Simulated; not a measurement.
# Sr2SnO4: properties at the relaxed cell

The task here is to estimate one member of a computed series from the others.

The COD entry's cell or inner coordinates are ideal or old and differ from later refinements, so a difference from it is no clean test against experiment.

Program: an electronic-structure code. Level of theory: DFT PBEsol, scalar-relativistic, plane waves, PAW. These are calculated values, not measurements.

## The structure to begin with

Symmetry: I4/mmm, No. 139, tetragonal system. Conventional cell: a = 4.059 Å, b = 4.059 Å, c = 12.522 Å, α = 90.00°, β = 90.00°, γ = 90.00°. Sn (site symmetry 4/mmm) has 6 O at 2.03 to 2.06 Å as nearest neighbours. O (site symmetry 4mm) is surrounded by 1 Sn at 2.06 Å and 1 Sr at 2.37 Å. O (site symmetry mmm) has 2 Sn at 2.03 Å as nearest neighbours.

Coordinates:

```xyz
7
Lattice="-2.0293 2.0293 6.2609 2.0293 -2.0293 6.2609 2.0293 2.0293 -6.2609" Properties=species:S:1:pos:R:3 pbc="T T T"
Sr    0.0000    0.0000    4.4326
Sr    0.0000    0.0000    8.0893
Sn    0.0000    0.0000    0.0000
O     0.0000    0.0000    2.0607
O     0.0000    0.0000   10.4612
O     2.0293    0.0000    0.0000
O     0.0000    2.0293    0.0000
```

This cell was relaxed beforehand with the same method: volume 14.73 Å³/atom, gap on the mesh 2.86 eV.

The first run:

input.yaml

```yaml
crystal:
  lattice:
    - [-2.0087667942, 2.0087667942, 6.1976794003]
    - [2.0087667942, -2.0087667942, 6.1976794003]
    - [2.0087667942, 2.0087667942, -6.1976794003]
  atoms:
    - { symbol: Sr, position: [0.3539867961, 0.3539867961, 0.0] }
    - { symbol: Sr, position: [0.6460132039, 0.6460132039, 0.0] }
    - { symbol: Sn, position: [0.0, 0.0, 0.0] }
    - { symbol: O, position: [0.1645661144, 0.1645661144, 0.0] }
    - { symbol: O, position: [0.8354338856, 0.8354338856, 0.0] }
    - { symbol: O, position: [0.0, 0.5, 0.5] }
    - { symbol: O, position: [0.5, 0.0, 0.5] }
basis:
  ecutwfc: 420
kpoints:
  mp_grid: { grid: [8, 8, 8] }
hamiltonian:
  xc: pbesol
scf:
  occupations: { method: gaussian, width: 0.02 }
output:
  forces: true
  stress: true
  eigenvalues: true
relax:
  adjacent_minimum: "off"
  f_tol: 0.01
  max_steps: 30
  cell: { stress_tol: 0.1, fix: [volume] }
```

Command:

```
$ dft run input.yaml --threads 4 --pin off --max-ram 10240MiB --backend cpu --events-out ev --progress --plain --runs-dir out
```

Among the steps run: Volume × 0.97; Point at V/V0 = 1.03; The cell scaled to 0.94 of its volume; Volume × 1.06; Point at V/V0 = 0.91; Volume × 1.10; The cell scaled to 0.88 of its volume.

One table of the session follows, with a row left open; its other results are not shown here.

| volume (Å³/atom) | energy above the lowest point (meV/atom) | pressure (GPa) | gap on the mesh (eV) |
| --- | --- | --- | --- |
| 12.965 | 102.8 | 21.02 | 4.10 |
| 13.407 | 54.3 | 14.34 | 3.75 |
| 13.849 | 22.7 | 8.73 | 3.43 |
| 14.291 | ? | ? | ? |
| 14.733 | 0.0 | 0.01 | 2.86 |
| 15.175 | 4.7 | -3.34 | 2.61 |
| 15.617 | 17.9 | -6.13 | 2.39 |
| 16.206 | 46.2 | -9.15 | 2.12 |

**Question.** Estimate the row for volume (Å³/atom) = 14.291.

Worked estimate for «energy above the lowest point (meV/atom)». A straight line through the neighbours (13.849, 22.7) and (14.733, 0.0) gives 22.7 + (0.0 − 22.7) × (14.291 − 13.849) / (14.733 − 13.849) = 11.3; a parabola fitted to 4 rows on both sides gives 5.3.

**Answer.** energy above the lowest point (meV/atom): 5.4; pressure (GPa): 3.99; gap on the mesh (eV): 3.13. In «energy above the lowest point (meV/atom)» the line misses by +5.9 and the parabola by -0.1.

Wall time of the runs with 7 atoms in the input, where recorded: PBEsol fixed-volume relaxation (7 runs), 13 to 22 s each; PBEsol cell relaxation, 17 s. They ran on 4 threads of Intel Xeon Platinum 8488C (Sapphire Rapids). Each time covers all that its run computed. The hosts were shared, and the program was a development build.
